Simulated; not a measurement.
# BiO: equation of state with PBEsol

BiO:

```
Bi O
1.0
     1.99990    1.15464    3.12233
    -1.99990    1.15464    3.12233
     0.00000   -2.30928    3.12233
Bi O
1 1
Direct
  0.00727 0.00727 0.00727
  0.26773 0.26773 0.26773
```

The cell comes from a database or a generator and needn't be the stable form of this composition.

* Program: an electronic-structure code
* Task: equation of state
* Functional: PBEsol
* Potentials or basis: PseudoDojo stringent
* Cutoff: 1252 eV
* Density cutoff: 5007 eV
* k mesh: 8 × 8 × 8
* Occupations: fermi-dirac, width 0.05 eV
* Spin: no spin polarisation

```yaml
Equilibrium_volume: 20.83 Å³/atom
Bulk_modulus_at_fixed_shape_and_positions: 88 GPa
Pressure_derivative_of_the_bulk_modulus: 4.5
```

Energy against volume, from the lowest point:
| volume (Å³/atom) | energy (meV/atom) |
| --- | --- |
| 20.332 | 3.36 |
| 20.765 | 0.00 |
| 21.197 | 1.64 |
| 21.630 | 7.74 |
| 22.063 | 17.82 |
| 22.495 | 31.45 |
| 22.928 | 48.26 |

All runs of the series together: 90 s on 2 threads of AMD EPYC 7R43 64-Core Processor (Zen 3), with other jobs on the host.

Caveat: the cell was scaled at fixed shape and fractional positions, which overstates the stiffness of a crystal with free parameters, most of all of layers and chains.
